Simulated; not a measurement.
## BI₃, one structure, two calculations

Cell: an entry of the Crystallography Open Database (COD), ions relaxed with PBE at fixed cell.

```cif
data_BI3
_symmetry_space_group_name_H-M 'P6_3/m'
_symmetry_Int_Tables_number 176
_cell_length_a 6.9909
_cell_length_b 6.9909
_cell_length_c 7.3642
_cell_angle_alpha 90.000
_cell_angle_beta 90.000
_cell_angle_gamma 120.000
loop_
_atom_site_label
_atom_site_type_symbol
_atom_site_symmetry_multiplicity
_atom_site_Wyckoff_symbol
_atom_site_fract_x
_atom_site_fract_y
_atom_site_fract_z
B B 2 c 0.3333 0.6667 0.2500
I I 6 h 0.0398 0.3536 0.2500
```

One atom of each set is listed.

First run. The numbers come from a DFT calculation (PBE, plane waves and PAW, scalar-relativistic, 420 eV cutoff, Γ-centred 5×5×4 k-points, Fermi–Dirac smearing 0.02 eV).

| site | V_zz (10²¹ V/m²) | η |
| --- | --- | --- |
| B | 2.00 | 0.00 |
| I | 70.4 | 0.49 |

Second run. The same atoms and settings, except that the functional is r2SCAN and the cutoff is 500 eV.

Q: What does the second run give?

A: 

```tsv
site	V_zz	η	change of V_zz
B	2.15	0.00	+0.15
I	70.4	0.47	+0.03
```

The largest change of V_zz is on B, from 2.00 to 2.15. The whole tensor moves most on I, by 0.52 along its most changed direction. In per cent, |V_zz| changes by +8 on B, 0 on I (all sites that start above 0.5).

Without spin–orbit coupling the gradients at and beside I can be off by some per cent, at some sites by more.
For the second run: With these PAW files V_zz is typically within 2 to 3 % of all-electron values, but misses above 10 % occur on I.

Cost: of two timed runs behind this (inputs of 8 atoms), the shorter needed 12 s of wall time and the longer 15 s, on 4 threads of Intel Xeon Platinum 8375C (Ice Lake). Launch command: `dft run input.yaml --threads 4 --pin off --max-ram 10240MiB --backend cpu --events-out ev --progress --plain --runs-dir out`. The hosts were shared with other jobs. The program was a development build.
